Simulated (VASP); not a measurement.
# MgSe: on-the-fly training of a machine-learned force field

MgSe, Fm-3m (no. 225), 16 atoms in the cell. PBE, machine-learned force field (on-the-fly training); PAW potentials Se, Mg (PBE set).

Atoms in the training cell: 16; Temperature the field is meant for (K): 780; Ensemble of the training: NVT, Langevin, temperature ramp.

## Input

INCAR:
```
ALGO = Normal ; EDIFF = 1E-6
ENCUT = 280 ; GGA = PE
IBRION = 0 ; ISIF = 2
ISMEAR = 0 ; ISYM = 0
KPAR = 4 ; LANGEVIN_GAMMA = 10 10
LASPH = True ; LCHARG = False
LREAL = Auto ; LWAVE = False
MDALGO = 3 ; ML_LMLFF = True
ML_MB = 1200 ; ML_MCONF = 600
ML_MODE = train ; NCORE = 2
NELM = 80 ; NELMIN = 4
NSW = 3000 ; NWRITE = 0
POTIM = 2 ; PREC = Normal
RANDOM_SEED = 987731 0 0 ; SIGMA = 0.05
TEBEG = 390 ; TEEND = 1010
```

KPOINTS:
```
k-points
0
Monkhorst-Pack
  2 2 2
```

POSCAR:
```
MgSe
1.0
    0.000000000000      5.451000000000      5.451000000000
    5.451000000000      0.000000000000      5.451000000000
    5.451000000000      5.451000000000      0.000000000000
Se Mg
8 8
Direct
    0.245757902078      0.251508343139      0.239664673645
    0.254542144710      0.246665410594      0.757962495164
    0.252843218139      0.755398342353      0.238518583123
    0.235716329493      0.750708231167      0.767286078607
    0.765196294634      0.237036863765      0.252415362923
    0.752670405483      0.234525786334      0.746408337579
    0.746851782604      0.745296666800      0.247776661829
    0.743363259767      0.750148779220      0.755942343184
   -0.006729806774     -0.011355205569      0.015864152477
   -0.004937657978      0.003031711639      0.494142420157
    0.007001779856      0.492581205934     -0.006774037489
   -0.006272862326      0.501911934087      0.494738173222
    0.499784842531      0.002689408789     -0.014701834785
    0.516490003825     -0.008602412676      0.496391626348
    0.506429438273      0.481443796426     -0.003434073723
    0.489114721982      0.488998323827      0.511365542108
```

Commands:
```
cat potpaw_PBE.64/Se/POTCAR potpaw_PBE.64/Mg/POTCAR > POTCAR
# POSCAR: the crystal's sites, moved at random by about 0.06 A along each axis
mpirun -np 8 vasp_std > vasp.out
cp ML_ABN ../ML_AB.train
```

## Result

- MD steps with a DFT calculation: 57
- MD steps: 3000
- Force error on the training data while learning (meV/Å): 253.2
- Energy error on the training data while learning (meV/atom): 10.254
- Last threshold of the force error (eV/Å): 0.0325

Errors on the training data as learning went on:

| MD step | Energy (meV/atom) | Forces (meV/Å) | Stress (kbar) |
|---|---|---|---|
| 1 | 0.157 | 11.2 | 18.75 |
| 3 | 0.078 | 274.8 | 1.12 |
| 5 | 0.101 | 305.2 | 1.15 |
| 7 | 0.409 | 308.4 | 1.06 |
| 9 | 1.087 | 303.7 | 0.96 |
| 11 | 1.759 | 310.1 | 0.98 |
| 13 | 2.300 | 313.5 | 1.22 |
| 15 | 2.861 | 313.8 | 1.61 |
| 35 | 9.949 | 232.2 | 5.17 |
| 149 | 8.266 | 186.8 | 6.60 |
| 1137 | 6.844 | 202.5 | 5.96 |
| 1933 | 9.248 | 223.4 | 7.01 |
| 2762 | 10.254 | 253.2 | 7.56 |

DFT calculations in each fifth of the run: 30, 9, 3, 6, 9.

ML_LOGFILE:
```
ML_LOGFILE 0.2.5

* MEMORY INFORMATION ********************

Estimated memory consumption for ML force field generation (MB):

Persistent allocations for force field  :    139.8
|
|-- CMAT for basis  :     25.3
|-- SINV for basis  :      6.3
|-- FMAT for basis  :     84.5
|-- DESC for basis  :      3.0
|-- DESC product matrix  :      3.2

Persistent allocations for ab initio data     :      1.0
|
|-- Ab initio data  :      0.9
|-- Ab initio data (new)  :      0.0

Temporary allocations for sparsification  :     44.0
|
|-- SVD matrices  :     43.9

Other temporary allocations  :     18.4
|
|-- Descriptors  :      3.7
|-- Regression  :     10.7
|-- Prediction  :      4.0

Total memory consumption  :    209.3

********************

* MACHINE LEARNING SETTINGS ********************

General settings
------------------------------------------------------------
Machine learning operation mode in strings (supertag)  :         train (I) ML_MODE
Machine learning operation mode  :             0     ML_ISTART
Machine learning force field type  :        kernel     ML_TYPE
Controls the verbosity of the output at each MD step when machine learning is used  :             1     ML_OUTPUT_MODE
[... 439 lines left out ...]

Program part                                         system clock (sec)       cpu time (sec)
---------------------------------------------------|--------------------|-------------------
Setup (file I/O, parameters,...)                   |              0.623 |              0.482
Descriptor and design matrix                       |              3.137 |              2.811
Sparsification of configurations                   |              0.434 |              0.394
Regression                                         |              1.287 |              1.136
Prediction                                         |             31.344 |             29.171
---------------------------------------------------|--------------------|-------------------
TOTAL                                              |             36.825 |             33.993

********************
```

Limits: These errors are on the data that the field was fitted to, not on fresh structures; the force error is 38 % of the forces' spread, so the field can't be used as it stands; a refit of the same data may do far better and has to be tested.

VASP 6.6.1 took 703 s on 8 cores (Intel Xeon Platinum 8259CL @ 2.50GHz (Skylake/Cascade Lake)), a shared host.
